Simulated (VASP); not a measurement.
Here is a VASP 6.6.1 calculation.

File INCAR:

```
SYSTEM = CsH
ALGO     = Normal         ! electronic algorithm
EDIFF    = 1E-6           ! SCF threshold, eV
ENCUT    = 520            ! plane-wave cutoff, eV
GGA      = PE             ! functional
ISIF     = 2              ! what is computed and relaxed
ISMEAR   = -1             ! smearing method
LASPH    = .TRUE.         ! aspherical terms in the spheres
LCHARG   = .FALSE.        ! write CHGCAR
LREAL    = .FALSE.        ! projectors in reciprocal space
LWAVE    = .FALSE.        ! write WAVECAR
NBANDS   = 12             ! bands
NELM     = 60             ! most SCF steps
PREC     = Accurate       ! precision mode
SIGMA    = 0.05           ! smearing width, eV
```

The input KPOINTS:

```
k-points
0
G
  7 7 7
  0 0 0
```

Contents of POSCAR:

```
CsH
1.0
    3.7404599632      0.0000000000      0.0000000000
    0.0000000000      3.7404599632      0.0000000000
    0.0000000000      0.0000000000      3.7404599632
Cs H
1 1
Direct
    0.0000000000      0.0000000000      0.0000000000
    0.5000000000      0.5000000000      0.5000000000
```

Potentials or basis: VASP PAW PBE potentials, release 64 (Cs_sv, H).

Run with:

```console
$ cat potpaw_PBE.64/Cs_sv/POTCAR potpaw_PBE.64/H/POTCAR > POTCAR
$ mpirun -np 1 vasp_std > vasp.out
```

(1) What does it give for the band gap on the k mesh?

(2) Estimate the pressure.

## Answers

(1) 3.18 eV, direct.

(2) 1.4 GPa.

Caveat: spin-orbit coupling is left out, which moves the levels of the heavy elements; an odd mesh through Γ misses points on the zone boundary, where band edges often lie.

The PBE single point behind this (2 atoms in its input) needed 16 s of wall time on one MPI rank of Intel Xeon Platinum 8259CL (Skylake/Cascade Lake). The host was shared with other jobs, which can slow a run.
